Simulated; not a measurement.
Sn2Ir: the effect of functional

Crystal: Sn2Ir.

```
Ir Sn
1.0
     0.00000    3.16900    3.16900
     3.16900    0.00000    3.16900
     3.16900    3.16900    0.00000
Ir Sn
1 2
Direct
  0.00000 0.00000 0.00000
  0.75000 0.75000 0.75000
  0.25000 0.25000 0.25000
```

Alike in all runs:

```yaml
Program: an electronic-structure code
Task: band structure
Potentials_or_basis: built-in PAW
k_mesh: 4 × 4 × 4
Occupations: fermi-dirac, width 0.05 eV
Spin: no spin polarisation
```

```tsv
functional	cutoff	pressure (GPa)
LDA	420 eV (not typed: the program's choice for these potentials)	?
PBEsol	420 eV (not typed: the program's choice for these potentials)	-0.7
r2SCAN	500 eV (not typed: the program's choice for these potentials)	0.5
```

Q: What does the run with functional LDA give?

A: Pressure -3.0 GPa.

Caveats: all runs use coarse meshes; the PAW data sets come from PBE, with cores solved anew for the run's functional, which leaves a small shift of forces and pressure.

Wall times with 3 atoms in the input: PBEsol band structure, 2.9 s; LDA band structure, 4.3 s; r2SCAN band structure, 6.3 s. They ran on 2 threads of AMD EPYC 7R43 (Zen 3). The times give a sense of scale, and aren't a controlled comparison. The hosts were shared with other jobs. The program was a development build.
